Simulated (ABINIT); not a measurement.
YN:

```
Y N
1.0
     0.00000    2.64799    2.64799
     2.64799    0.00000    2.64799
     2.64799    2.64799    0.00000
Y N
1 1
Direct
  0.00000 0.00000 0.00000
  0.25000 0.25000 0.25000
```

The cell comes from a database or a generator and needn't be the stable form of this composition.

Base run:

| Property | Result |
| --- | --- |
| Program | ABINIT 10.8.3 (patched build) |
| Functional | HSE06 |
| Potentials or basis | PseudoDojo NC SR PBE v0.4.1 standard |
| Cutoff | 952 eV |
| k mesh | 6 × 6 × 6 |
| Occupations | fixed |
| Spin | no spin polarisation |

Its results: band gap on the k mesh 2.99 eV, indirect (least direct gap 3.24 eV); pressure -2.7 GPa.

**Question.** The run is repeated on the same cell with these changes: functional from HSE06 to PBE0. What comes out?

**Answer.** Band gap on the k mesh 3.70 eV, indirect (least direct gap 3.98 eV); pressure -3.2 GPa.

Caveats: the potentials were made for another functional, which shifts forces and pressure; Libxc's HSE differs a little from that of other programs (some runs).

A k mesh can miss the band edges.

Wall time of the runs with 2 atoms in the input: PBE0 single point, 29 min on 8 MPI ranks of Arm Neoverse V2; HSE06 single point, 34 min on 8 MPI ranks of Arm Neoverse V1. Launch command: `mpirun --bind-to none -np 8 abinit run.abi > log 2>&1`. This isn't a like-for-like benchmark. The hosts were shared with other jobs, which can slow a run.
